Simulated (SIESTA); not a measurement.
**Ta2C under changes of volume**

One of the cells (14.050 Å³/atom); the others are scaled copies at fixed shape and fractional positions:

```
Ta C
1.0
     3.12647    0.00000    0.00000
    -1.56323    2.70760    0.00000
     0.00000    0.00000    4.97916
Ta C
2 1
Direct
  0.66667 0.33333 0.74799
  0.33333 0.66667 0.25201
  0.00000 0.00000 0.00000
```

- Program: SIESTA 5.4.2
- Functional: PBE
- Potentials or basis: PseudoDojo 0.4 standard (PBE files)
- Basis: DZP (energy shift 0.003 Ry; two zetas on semicore shells)
- Grid cutoff: 800 Ry
- Energy shift: 0.003 Ry
- k mesh: 10 × 10 × 6
- Occupations: fermi-dirac, width 0.05 eV
- Spin: no spin polarisation

```tsv
volume (Å³/atom)	energy over the lowest point (meV/atom)	pressure (GPa)	largest force (eV/Å)
12.948	84.04	26.5	1.186
13.223	45.34	18.7	0.960
13.499	19.29	11.7	0.773
14.050	0.00	-0.1	0.408
14.325	?	?	?
14.601	17.79	-9.9	0.107
```

Problem. What does the run at 14.325 Å³/atom give?

Solution. Energy over the lowest point 4.67 meV/atom; pressure -5.2 GPa; largest force 0.254 eV/Å.

Worked out: A Birch-Murnaghan fit of order 3 (a polynomial in V^(-2/3)) to the other rows has its minimum at 14.04 Å³/atom with B0 = V·E''(V) = 274 GPa and B' = 4.3 at fixed shape and positions, which overstates the stiffness. It gives 4.73 meV/atom at 14.325 Å³/atom, against the run's 4.67, and -dE/dV = -5.2 GPa, against -5.2.

Energies are extrapolated to zero smearing.

Caveats: short orbitals over semicore shells can move pressures by several GPa; the basis of atomic orbitals isn't converged, which shifts pressures, moduli and gaps; forces of over 1 eV/Å show positions far from the minimum, so gaps and moduli don't describe the material at rest (some runs).

Timing: 6 timed runs behind this (PBE single point; inputs of 3 atoms) needed 1.8 to 2.9 min of wall time each (median 2.2 min), on one thread of Intel Xeon at 2.7 GHz. Launch command of the longest: `siesta < Ta2C.fdf > Ta2C.out 2>&1`. The hosts were shared with other jobs, which can slow a run.
